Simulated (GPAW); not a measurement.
Write an ASE script for GPAW 26.7.0 that does the following.

* Task: single point
* Functional: LDA
* Potentials or basis: the program's PAW data sets (release 1.2.1) made for this functional
* Cutoff: 600 eV
* Basis: pw
* k mesh: 11 × 11 × 6
* Occupations: fermi-dirac, width 0.05 eV
* Spin: no spin polarisation
* Maxiter: 150

The structure of Cr lies in Cr.xyz:

```xyz
2
Lattice="2.7140000000 0.0000000000 0.0000000000 -1.3570000000 2.3503929459 0.0000000000 0.0000000000 0.0000000000 4.4100000000" Properties=species:S:1:pos:R:3 pbc="T T T"
Cr     1.3570000001      0.7834643152      3.3075000000
Cr    -0.0000000001      1.5669286307      1.1025000000
```

This isn't the form of Cr at room conditions, which is bcc.

The input as run:

run.py

```python
from ase.dft.bandgap import bandgap
from ase.io import read, write
from ase.units import GPa
from gpaw import GPAW, PW

atoms = read('Cr.xyz')

calc = GPAW(mode=PW(600),
            xc='LDA',
            kpts={'size': (11, 11, 6), 'gamma': True},
            occupations={'name': 'fermi-dirac', 'width': 0.05},
            nbands=17,
            convergence={'density': 1e-05, 'energy': 1e-05},
            maxiter=150,
            txt='gpaw.txt')
atoms.calc = calc
energy = atoms.get_potential_energy()
forces = atoms.get_forces()
stress = atoms.get_stress()
calc.write('gs.gpw')
write('result.traj', atoms)
print(f'Energy: {energy:.6f} eV')
print('Forces (eV/A):')
print(forces.round(4))
print('Stress (GPa):', (stress / GPa).round(3))
print('Fermi level:', round(calc.get_fermi_level(), 4), 'eV')
print(f'Gap: {bandgap(calc)[0]:.4f} eV, direct: {bandgap(calc, direct=True)[0]:.4f} eV')
```

Potentials or basis: the program's PAW data sets (release 1.2.1) made for this functional, pw.

The run is started by

```sh
$ OMP_NUM_THREADS=1 python run.py
```

Results of the run:

- Pressure: -40.2 GPa
- Band gap on the k mesh: none (metal or under the smearing width)

Caveat: the pressure on the cell as given is tens of GPa; the run has no spin polarisation.

It took 45 s on 1 thread of Arm Neoverse N1, on a shared host, peak memory 0.16 GiB.
